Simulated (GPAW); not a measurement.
# TiNi (Pm-3m) in GPAW: further runs

The runs below take TiNi through relaxation of cell and atoms, with PBEsol+D3(BJ), PBEsol+D4, RPBE+D3(BJ).

All numbers are computed with GPAW 26.7.0; they aren't measurements. Logs are shortened: lines on timing, memory, paths and dates and some standing lists are left out, and cuts for length are marked. The log counts tension as positive stress, the text compression.

## (1) The crystal as given

The structure is cubic, space group Pm-3m (No. 221). Conventional cell: a = 2.988 Å, b = 2.988 Å, c = 2.988 Å, α = 90.00°, β = 90.00°, γ = 90.00°. Ni (site symmetry m-3m) has 8 Ti at 2.59 Å as nearest neighbours. Around Ti (site symmetry m-3m) lie 8 Ni at 2.59 Å.

The cell comes from a database or a generator and needn't be the stable form of this composition.

## (2) Relaxation of cell and atoms, PBEsol+D3(BJ), collinear spin, ferromagnetic start, target pressure 10 GPa, at which the enthalpy is minimised

run.py reads:

```python
from ase.calculators.mixing import SumCalculator
from ase.filters import FrechetCellFilter
from ase.io import read, write
from ase.optimize import LBFGS
from ase.units import GPa
from dftd3.ase import DFTD3
from gpaw import GPAW, PW, setup_paths

setup_paths.insert(0, '.')

atoms = read('POSCAR')
atoms.set_initial_magnetic_moments([1.0, 1.0])

calc = GPAW(mode=PW(600),
            xc='PBEsol',
            kpts={'size': (9, 9, 9), 'gamma': True},
            occupations={'name': 'fermi-dirac', 'width': 0.05},
            nbands=27,
            convergence={'density': 1e-05, 'forces': 0.0001},
            maxiter=150,
            txt='gpaw.txt')
atoms.calc = SumCalculator([calc, DFTD3(method='pbesol', damping='d3bj')])
opt = LBFGS(FrechetCellFilter(atoms, scalar_pressure=10 * GPa), trajectory='relax.traj', logfile='-')
done = opt.run(fmax=0.01, steps=40)
calc.write('gs.gpw')
write('result.traj', atoms)
print('Converged:', done)
print('Cell:', atoms.cell.cellpar().round(4))
print('Volume:', round(atoms.get_volume(), 4))
print(atoms.get_scaled_positions().round(5))
```

POSCAR reads:

```
TiNi
1.0
    2.9880661300      0.0000000000      0.0000000000
    0.0000000000      2.9880661300      0.0000000000
    0.0000000000      0.0000000000      2.9880661300
Ni Ti
1 1
Direct
    0.0000000000      0.0000000000      0.0000000000
    0.5000000000      0.5000000000      0.5000000000
```

Potentials or basis: PAW data sets generated in the run's folder for this functional, pw.

Launch:

```
$ gpaw-setup -f PBEsol Ni Ti
$ OMP_NUM_THREADS=1 python run.py
```

gpaw.txt:

```text
__  _  _
 | _ |_)|_||  |
 |__||  | ||/\| - 26.7.0

Input parameters:
  mode=PW(ecut=600.0),
  convergence={'density': 1e-05, 'forces': 0.0001},
  kpts=MonkhorstPack(size=(9, 9, 9), gamma=True),
  maxiter=150,
  nbands=27,
  occupations=Occupations(name='fermi-dirac', width=0.05),
  xc=XC(name='PBEsol')

Diagonalizing LCAO Hamiltonian
Converting LCAO to pw mode
   .------.
  /|      |
 * |      |
 | |  Ti  |
 | .------.
 |/      /
 Ni-----*

Atoms  # Å, Bohr magnetons
|   | symbol |        x |        y |        z |    initial magnetic moments |
|---|--------|----------|----------|----------|-----------------------------|
| 0 |     Ni | 0.000000 | 0.000000 | 0.000000 | ( 0.0000,  0.0000,  1.0000) |
| 1 |     Ti | 1.494033 | 1.494033 | 1.494033 | ( 0.0000,  0.0000,  1.0000) |

Unit cell  # Å
| periodic |        x |        y |        z |  lengths |    angles |
|----------|----------|----------|----------|----------|-----------|
|      yes | 2.988066 | 0.000000 | 0.000000 | 2.988066 | 90.000000 |
|      yes | 0.000000 | 2.988066 | 0.000000 | 2.988066 | 90.000000 |
|      yes | 0.000000 | 0.000000 | 2.988066 | 2.988066 | 90.000000 |

Number of symmetries: 48
Symmetry operations  # r_c * U_cc + t_c -> r_c
|    | kind |            matrix            |
|----|------|------------------------------|
|  0 |  E   |  1, 0, 0,  0, 1, 0,  0, 0, 1 |
|  1 |  σ   |  1, 0, 0,  0, 1, 0,  0, 0,-1 |
|  2 |  σ   |  1, 0, 0,  0, 0, 1,  0, 1, 0 |
|  3 |  C4  |  1, 0, 0,  0, 0, 1,  0,-1, 0 |
|  4 |  C4  |  1, 0, 0,  0, 0,-1,  0, 1, 0 |
|  5 |  σ   |  1, 0, 0,  0, 0,-1,  0,-1, 0 |
|  6 |  σ   |  1, 0, 0,  0,-1, 0,  0, 0, 1 |
|  7 |  C2  |  1, 0, 0,  0,-1, 0,  0, 0,-1 |
|  8 |  σ   |  0, 1, 0,  1, 0, 0,  0, 0, 1 |
|  9 |  C2  |  0, 1, 0,  1, 0, 0,  0, 0,-1 |
| 10 |  C3  |  0, 1, 0,  0, 0, 1,  1, 0, 0 |
| 11 |  S6  |  0, 1, 0,  0, 0, 1, -1, 0, 0 |
| 12 |  S6  |  0, 1, 0,  0, 0,-1,  1, 0, 0 |
| 13 |  C3  |  0, 1, 0,  0, 0,-1, -1, 0, 0 |
| 14 |  C4  |  0, 1, 0, -1, 0, 0,  0, 0, 1 |
| 15 |  S4  |  0, 1, 0, -1, 0, 0,  0, 0,-1 |
| 16 |  C3  |  0, 0, 1,  1, 0, 0,  0, 1, 0 |
| 17 |  S6  |  0, 0, 1,  1, 0, 0,  0,-1, 0 |
| 18 |  σ   |  0, 0, 1,  0, 1, 0,  1, 0, 0 |
| 19 |  C4  |  0, 0, 1,  0, 1, 0, -1, 0, 0 |
| 20 |  C2  |  0, 0, 1,  0,-1, 0,  1, 0, 0 |
| 21 |  S4  |  0, 0, 1,  0,-1, 0, -1, 0, 0 |
[... 241 lines left out ...]
Forces  # eV/Ang
|        x |        y |        z |
|----------|----------|----------|
| -0.00000 | -0.00000 | -0.00000 |  # Ni   0
|  0.00000 |  0.00000 |  0.00000 |  # Ti   1

Interpolating wave functions to new cell

           Ti

       Ni

Atoms  # Å, Bohr magnetons
|   | symbol |        x |        y |        z |    initial magnetic moments |
|---|--------|----------|----------|----------|-----------------------------|
| 0 |     Ni | 0.000000 | 0.000000 | 0.000000 | ( 0.0000,  0.0000,  0.0000) |
| 1 |     Ti | 1.477283 | 1.477283 | 1.477283 | ( 0.0000,  0.0000,  0.0000) |

Unit cell  # Å
| periodic |        x |        y |        z |  lengths |    angles |
|----------|----------|----------|----------|----------|-----------|
|      yes | 2.954567 | 0.000000 | 0.000000 | 2.954567 | 90.000000 |
|      yes | 0.000000 | 2.954567 | 0.000000 | 2.954567 | 90.000000 |
|      yes | 0.000000 | 0.000000 | 2.954567 | 2.954567 | 90.000000 |

Number of symmetries: 48
Symmetry operations  # r_c * U_cc + t_c -> r_c
|    | kind |            matrix            |
|----|------|------------------------------|
|  0 |  E   |  1, 0, 0,  0, 1, 0,  0, 0, 1 |
|  1 |  σ   |  1, 0, 0,  0, 1, 0,  0, 0,-1 |
|  2 |  σ   |  1, 0, 0,  0, 0, 1,  0, 1, 0 |
|  3 |  C4  |  1, 0, 0,  0, 0, 1,  0,-1, 0 |
|  4 |  C4  |  1, 0, 0,  0, 0,-1,  0, 1, 0 |
|  5 |  σ   |  1, 0, 0,  0, 0,-1,  0,-1, 0 |
|  6 |  σ   |  1, 0, 0,  0,-1, 0,  0, 0, 1 |
|  7 |  C2  |  1, 0, 0,  0,-1, 0,  0, 0,-1 |
|  8 |  σ   |  0, 1, 0,  1, 0, 0,  0, 0, 1 |
|  9 |  C2  |  0, 1, 0,  1, 0, 0,  0, 0,-1 |
| 10 |  C3  |  0, 1, 0,  0, 0, 1,  1, 0, 0 |
| 11 |  S6  |  0, 1, 0,  0, 0, 1, -1, 0, 0 |
| 12 |  S6  |  0, 1, 0,  0, 0,-1,  1, 0, 0 |
[... 52 lines left out ...]
|  9 |  C2  |  0, 1, 0,  1, 0, 0,  0, 0,-1 |
| 10 |  C3  |  0, 1, 0,  0, 0, 1,  1, 0, 0 |
| 11 |  S6  |  0, 1, 0,  0, 0, 1, -1, 0, 0 |
| 12 |  S6  |  0, 1, 0,  0, 0,-1,  1, 0, 0 |
| 13 |  C3  |  0, 1, 0,  0, 0,-1, -1, 0, 0 |
| 14 |  C4  |  0, 1, 0, -1, 0, 0,  0, 0, 1 |
| 15 |  S4  |  0, 1, 0, -1, 0, 0,  0, 0,-1 |
| 16 |  C3  |  0, 0, 1,  1, 0, 0,  0, 1, 0 |
| 17 |  S6  |  0, 0, 1,  1, 0, 0,  0,-1, 0 |
| 18 |  σ   |  0, 0, 1,  0, 1, 0,  1, 0, 0 |
| 19 |  C4  |  0, 0, 1,  0, 1, 0, -1, 0, 0 |
| 20 |  C2  |  0, 0, 1,  0,-1, 0,  1, 0, 0 |
| 21 |  S4  |  0, 0, 1,  0,-1, 0, -1, 0, 0 |
[... 161 lines left out ...]
SCF iterations
|iter     | |      energy | eigst |  dens |force |  magmom |
|---------|-|-------------|-------|-------|------|---------|
|iter:   1| |  -15.937465 | -0.64 |       |      |  +0.0000|
|iter:   2| |  -15.864932 | -3.21 | -1.46 |      |  +0.0000|
|iter:   3| |  -15.758262 | -3.01 | -1.57 |      |  +0.0000|
|iter:   4| |  -15.724985 | -3.14 | -1.79 |      |  +0.0000|
|iter:   5| |  -15.726589 | -4.87 | -2.38 |      |  +0.0000|
|iter:   6| |  -15.729408c| -4.11 | -2.52 |      |  +0.0000|
|iter:   7| |  -15.729499c| -5.87 | -3.29 |      |  +0.0000|
|iter:   8| |  -15.729524c| -5.85 | -3.40 |      |  +0.0000|
|iter:   9| |  -15.729524c| -8.01c| -4.11 |      |  +0.0000|
|iter:  10| |  -15.729525c| -8.39c| -4.45 |      |  +0.0000|
|iter:  11| |  -15.729525c|-10.04c| -6.01c|      |  +0.0000|
|iter:  12| |  -15.729525c|-10.03c| -6.48c|-25.36c|  +0.0000|

Converged in 12 steps
Energy contributions relative to reference atoms: (reference = -64530.336478)

Energy contributions:
  Kinetic:          19.486985
  Coulomb:         -15.773971
  Zero:              0.133667
  External:          0.000000
  Xc:              -19.563532
  Entropy:          -0.025347
  Spinorbit:         0.000000
  ----------------------------
  Free energy:     -15.742198
  Extrapolated:    -15.729525

dipole moment: (-5.977662, -5.977662, -5.977662)  # |e|*Ang

Total magnetic moment: (0.000000, 0.000000, 0.000003)
[... 32 lines left out ...]
No gap
No difference between direct/indirect transitions

Stress tensor  # eV/Ang^3
|         x |         y |         z |
|-----------|-----------|-----------|
| -0.123144 |  0.000000 |  0.000000 |
|  0.000000 | -0.123144 | -0.000000 |
|  0.000000 | -0.000000 | -0.123144 |

Forces  # eV/Ang
|       x |       y |        z |
|---------|---------|----------|
| 0.00000 | 0.00000 | -0.00000 |  # Ni   0
| 0.00000 | 0.00000 |  0.00000 |  # Ti   1

Interpolating wave functions to new cell

           Ti

       Ni

Atoms  # Å, Bohr magnetons
|   | symbol |         x |        y |         z |    initial magnetic moments |
|---|--------|-----------|----------|-----------|-----------------------------|
| 0 |     Ni | -0.000000 | 0.000000 | -0.000000 | ( 0.0000,  0.0000,  0.0000) |
| 1 |     Ti |  1.446071 | 1.446071 |  1.446071 | ( 0.0000,  0.0000,  0.0000) |

Unit cell  # Å
| periodic |         x |         y |         z |  lengths |    angles |
|----------|-----------|-----------|-----------|----------|-----------|
|      yes |  2.892142 | -0.000000 |  0.000000 | 2.892142 | 90.000000 |
|      yes | -0.000000 |  2.892142 | -0.000000 | 2.892142 | 90.000000 |
|      yes |  0.000000 | -0.000000 |  2.892142 | 2.892142 | 90.000000 |

Number of symmetries: 48
Symmetry operations  # r_c * U_cc + t_c -> r_c
|    | kind |            matrix            |
|----|------|------------------------------|
|  0 |  E   |  1, 0, 0,  0, 1, 0,  0, 0, 1 |
|  1 |  σ   |  1, 0, 0,  0, 1, 0,  0, 0,-1 |
|  2 |  σ   |  1, 0, 0,  0, 0, 1,  0, 1, 0 |
|  3 |  C4  |  1, 0, 0,  0, 0, 1,  0,-1, 0 |
|  4 |  C4  |  1, 0, 0,  0, 0,-1,  0, 1, 0 |
|  5 |  σ   |  1, 0, 0,  0, 0,-1,  0,-1, 0 |
|  6 |  σ   |  1, 0, 0,  0,-1, 0,  0, 0, 1 |
|  7 |  C2  |  1, 0, 0,  0,-1, 0,  0, 0,-1 |
|  8 |  σ   |  0, 1, 0,  1, 0, 0,  0, 0, 1 |
|  9 |  C2  |  0, 1, 0,  1, 0, 0,  0, 0,-1 |
| 10 |  C3  |  0, 1, 0,  0, 0, 1,  1, 0, 0 |
| 11 |  S6  |  0, 1, 0,  0, 0, 1, -1, 0, 0 |
| 12 |  S6  |  0, 1, 0,  0, 0,-1,  1, 0, 0 |
| 13 |  C3  |  0, 1, 0,  0, 0,-1, -1, 0, 0 |
| 14 |  C4  |  0, 1, 0, -1, 0, 0,  0, 0, 1 |
| 15 |  S4  |  0, 1, 0, -1, 0, 0,  0, 0,-1 |
| 16 |  C3  |  0, 0, 1,  1, 0, 0,  0, 1, 0 |
| 17 |  S6  |  0, 0, 1,  1, 0, 0,  0,-1, 0 |
| 18 |  σ   |  0, 0, 1,  0, 1, 0,  1, 0, 0 |
| 19 |  C4  |  0, 0, 1,  0, 1, 0, -1, 0, 0 |
| 20 |  C2  |  0, 0, 1,  0,-1, 0,  1, 0, 0 |
| 21 |  S4  |  0, 0, 1,  0,-1, 0, -1, 0, 0 |
[... 226 lines left out ...]
No gap
No difference between direct/indirect transitions

Stress tensor  # eV/Ang^3
|         x |         y |         z |
|-----------|-----------|-----------|
| -0.110772 |  0.000000 |  0.000000 |
|  0.000000 | -0.110772 | -0.000000 |
|  0.000000 | -0.000000 | -0.110772 |

Forces  # eV/Ang
|       x |       y |        z |
|---------|---------|----------|
| 0.00000 | 0.00000 | -0.00000 |  # Ni   0
| 0.00000 | 0.00000 | -0.00000 |  # Ti   1

# Writing to gs.gpw (mode='')
```

Run time: 3.1 min. Hardware: 1 thread of Arm Neoverse V1, shared host; peak memory 0.25 GiB.

Results:

```
Free energy                                            : -16.9511 eV
Relaxed volume                                         : 12.10 Å³/atom
Relaxed cell                                           : a = 2.892 Å, b = 2.892 Å, c = 2.892 Å, α = 90.00°, β = 90.00°, γ = 90.00°
Space group after relaxing (to 0.05 Å)                 : Pm-3m (No. 221)
Energy change on relaxing (the enthalpy is what falls) : +1.4 meV/atom
Ionic steps                                            : 4
Pressure after relaxing                                : 9.9 GPa
Band gap on the k mesh                                 : none (metal or under the smearing width)
Net moment                                             : 0.00 μB per cell
Dispersion energy per atom                             : -0.593 eV
```

The path:
```csv
step,energy change (eV),largest force (eV/Å),pressure (GPa),volume (Å³)
1,0.0000,0.0000,-8.96,26.68
2,-0.0317,0.0000,-3.33,25.79
3,0.0162,0.0000,11.74,24.00
4,0.0027,0.0000,9.88,24.19
```

Final structure:
```
Ni Ti
1.0
     2.89214    0.00000    0.00000
     0.00000    2.89214    0.00000
     0.00000    0.00000    2.89214
Ni Ti
1 1
Direct
  0.00000 0.00000 0.00000
  0.50000 0.50000 0.50000
```

Levels at points of the mesh, in eV from the Fermi level:
Spin up:
```tsv
k point	band 12	band 13	band 14	band 15	band 16	band 17
(0.00, 0.00, 0.00)	-2.30	-2.30	0.49	0.49	2.98	2.98
```
Spin down:
```tsv
k point	band 10	band 11	band 12	band 13	band 14	band 15	band 16	band 17	band 18	band 19
(0.00, 0.00, 0.00)	-4.54	-2.30	-2.30	-2.30	0.49	0.49	2.98	2.98	2.98	9.25
```

Caveat: each step starts from the last one's moments, so a moment once lost doesn't come back; the stock nickel data set gives pressures a few GPa off other programs; the real-space grid changes only in steps as the cell moves; pairwise dispersion overbinds metals, which lowers pressure and volume.

## (3) Relaxation of cell and atoms, PBEsol+D4, collinear spin, ferromagnetic start

run.py: that of step 2 with these lines changed.

```diff
@@ -3,5 +3,4 @@
 from ase.io import read, write
-from ase.optimize import LBFGS
-from ase.units import GPa
-from dftd3.ase import DFTD3
+from ase.optimize import FIRE
+from dftd4.ase import DFTD4
 from gpaw import GPAW, PW, setup_paths
@@ -21,5 +20,5 @@
             txt='gpaw.txt')
-atoms.calc = SumCalculator([calc, DFTD3(method='pbesol', damping='d3bj')])
-opt = LBFGS(FrechetCellFilter(atoms, scalar_pressure=10 * GPa), trajectory='relax.traj', logfile='-')
-done = opt.run(fmax=0.01, steps=40)
+atoms.calc = SumCalculator([calc, DFTD4(method='pbesol')])
+opt = FIRE(FrechetCellFilter(atoms), trajectory='relax.traj', logfile='-')
+done = opt.run(fmax=0.05, steps=60)
 calc.write('gs.gpw')
```

POSCAR is that of step 2.

Potentials or basis: PAW data sets generated in the run's folder for this functional, pw.

Launch:

```
$ gpaw-setup -f PBEsol Ni Ti
$ OMP_NUM_THREADS=1 python run.py
```

Run time: 3.1 min. Hardware: 1 thread of Arm Neoverse V1, shared host; peak memory 0.25 GiB.

It converged, with:

* Free energy: -16.2529 eV
* Relaxed volume: 12.97 Å³/atom
* Relaxed cell: a = 2.960 Å, b = 2.960 Å, c = 2.960 Å, α = 90.00°, β = 90.00°, γ = 90.00°
* Space group after relaxing (to 0.05 Å): Pm-3m (No. 221)
* Energy gained by relaxing: 3.8 meV/atom
* Ionic steps: 4
* Pressure after relaxing: 0.4 GPa
* Band gap on the k mesh: none (metal or under the smearing width)
* Net moment: 0.00 μB per cell
* Dispersion energy per atom: -0.188 eV

Step by step:
```csv
step,energy change (eV),largest force (eV/Å),pressure (GPa),volume (Å³)
1,0.0000,0.0000,-4.55,26.68
2,-0.0035,0.0000,-3.61,26.53
3,-0.0072,0.0000,-1.87,26.26
4,-0.0077,0.0000,0.37,25.93
```

Final structure:
```xyz
2
Lattice="2.9600 0.0000 0.0000 0.0000 2.9600 0.0000 0.0000 0.0000 2.9600" Properties=species:S:1:pos:R:3 pbc="T T T"
Ni    0.0000    0.0000    0.0000
Ti    1.4800    1.4800    1.4800
```

Levels at points of the mesh, in eV from the Fermi level:
Spin up:
```
           k point  band 10  band 11  band 12  band 13  band 14  band 15  band 16  band 17  band 18  band 19
(0.00, 0.00, 0.00)    -4.12    -2.10    -2.10    -2.10     0.47     0.47     2.73     2.73     2.73     8.76
```
Spin down:
```tsv
k point	band 12	band 13	band 14	band 15	band 16	band 17
(0.00, 0.00, 0.00)	-2.10	-2.10	0.47	0.47	2.73	2.73
```

Caveat: each step starts from the last one's moments, so a moment once lost doesn't come back; the stock nickel data set gives pressures a few GPa off other programs; the real-space grid changes only in steps as the cell moves; pairwise dispersion overbinds metals, which lowers pressure and volume.

## (4) Relaxation of cell and atoms, RPBE+D3(BJ), collinear spin, ferromagnetic start, target pressure 2 GPa, at which the enthalpy is minimised

run.py reads:

```python
from ase.calculators.mixing import SumCalculator
from ase.filters import FrechetCellFilter
from ase.io import read, write
from ase.optimize import LBFGS
from ase.units import GPa
from dftd3.ase import DFTD3
from gpaw import GPAW, PW

atoms = read('TiNi.xyz')
atoms.set_initial_magnetic_moments([1.0, 1.0])

calc = GPAW(mode=PW(600),
            xc='RPBE',
            kpts={'size': (9, 9, 9), 'gamma': True},
            occupations={'name': 'fermi-dirac', 'width': 0.05},
            nbands=27,
            convergence={'density': 1e-05, 'forces': 0.0001},
            maxiter=150,
            txt='gpaw.txt')
atoms.calc = SumCalculator([calc, DFTD3(method='rpbe', damping='d3bj')])
opt = LBFGS(FrechetCellFilter(atoms, scalar_pressure=2 * GPa), trajectory='relax.traj', logfile='-')
done = opt.run(fmax=0.05, steps=40)
calc.write('gs.gpw')
write('result.traj', atoms)
print('Converged:', done)
print('Cell:', atoms.cell.cellpar().round(4))
print('Volume:', round(atoms.get_volume(), 4))
print(atoms.get_scaled_positions().round(5))
```

TiNi.xyz reads:

```xyz
2
Lattice="2.9880661300 0.0000000000 0.0000000000 0.0000000000 2.9880661300 0.0000000000 0.0000000000 0.0000000000 2.9880661300" Properties=species:S:1:pos:R:3 pbc="T T T"
Ni     0.0000000000      0.0000000000      0.0000000000
Ti     1.4940330650      1.4940330650      1.4940330650
```

Potentials or basis: the program's PAW data sets (release 1.2.1) made for this functional, pw.

Launch:

```
$ OMP_NUM_THREADS=1 python run.py
```

Run time: 2.9 min. Hardware: 1 thread of Arm Neoverse V1, shared host; peak memory 0.23 GiB.

The run converged. Its results:

- Free energy: -20.3793 eV
- Relaxed volume: 11.27 Å³/atom
- Relaxed cell: a = 2.825 Å, b = 2.825 Å, c = 2.825 Å, α = 90.00°, β = 90.00°, γ = 90.00°
- Space group after relaxing (to 0.05 Å): Pm-3m (No. 221)
- Energy change on relaxing (the enthalpy is what falls): -203.0 meV/atom
- Ionic steps: 5
- Pressure after relaxing: 2.0 GPa
- Band gap on the k mesh: none (metal or under the smearing width)
- Net moment: 0.00 μB per cell
- Dispersion energy per atom: -3.681 eV

Step by step:
```tsv
step	energy change (eV)	largest force (eV/Å)	pressure (GPa)	volume (Å³)
1	0.0000	0.0000	-29.68	26.68
2	-0.2325	0.0000	-21.73	25.21
3	-0.3852	0.0000	8.83	21.99
4	-0.4069	0.0000	1.28	22.60
5	-0.4060	0.0000	1.98	22.54
```

Final structure:
```cif
data_structure
_symmetry_space_group_name_H-M 'P 1'
_symmetry_Int_Tables_number 1
_cell_length_a 2.8247
_cell_length_b 2.8247
_cell_length_c 2.8247
_cell_angle_alpha 90.000
_cell_angle_beta 90.000
_cell_angle_gamma 90.000
_cell_volume 22.54
loop_
_atom_site_label
_atom_site_type_symbol
_atom_site_fract_x
_atom_site_fract_y
_atom_site_fract_z
_atom_site_occupancy
Ni1 Ni 0.00000 0.00000 0.00000 1
Ti1 Ti 0.50000 0.50000 0.50000 1
```

Levels at points of the mesh, in eV from the Fermi level:
Spin up:
| k point | band 12 | band 13 | band 14 | band 15 | band 16 | band 17 |
| --- | --- | --- | --- | --- | --- | --- |
| (0.00, 0.00, 0.00) | -2.51 | -2.51 | 0.51 | 0.51 | 3.21 | 3.21 |
Spin down:
```tsv
k point	band 12	band 13	band 14	band 15	band 16	band 17
(0.00, 0.00, 0.00)	-2.51	-2.51	0.51	0.51	3.21	3.21
```

Caveat: each step starts from the last one's moments, so a moment once lost doesn't come back; the stock nickel data set gives pressures a few GPa off other programs; the real-space grid changes only in steps as the cell moves; the volume moved by over 15 % at a fixed basis, so the end points are rough; pairwise dispersion overbinds metals, which lowers pressure and volume.

## (5) The runs side by side

| level | potentials or basis | cell | optimizer | fmax | max steps | target pressure | gap on the mesh (eV) | pressure (GPa) | moment (μB) |
| --- | --- | --- | --- | --- | --- | --- | --- | --- | --- |
| PBEsol+D3(BJ) | PAW data sets generated in the run's folder for this functional, pw | relaxed to 10 GPa | LBFGS | 0.01 eV/Å | 40 | 10 GPa | none | 9.9 | 0.00 |
| PBEsol+D4 | PAW data sets generated in the run's folder for this functional, pw | relaxed | FIRE | 0.05 eV/Å | 60 | - | none | 0.4 | 0.00 |
| RPBE+D3(BJ) | the program's PAW data sets (release 1.2.1) made for this functional, pw | relaxed to 2 GPa | LBFGS | 0.05 eV/Å | 40 | 2 GPa | none | 2.0 | 0.00 |

Alike in all rows: task relaxation of cell and atoms; spin collinear, ferromagnetic start; k mesh 9 × 9 × 9; cutoff (eV) 600; smearing fermi-dirac 0.05 eV.

Caveats: each step starts from the last one's moments, so a moment once lost doesn't come back; the stock nickel data set gives pressures a few GPa off other programs; the real-space grid changes only in steps as the cell moves; pairwise dispersion overbinds metals, which lowers pressure and volume; the volume moved by over 15 % at a fixed basis, so the end points are rough (some runs).

Total energies depend on the potentials used, so only differences within one code and one set of settings carry meaning.
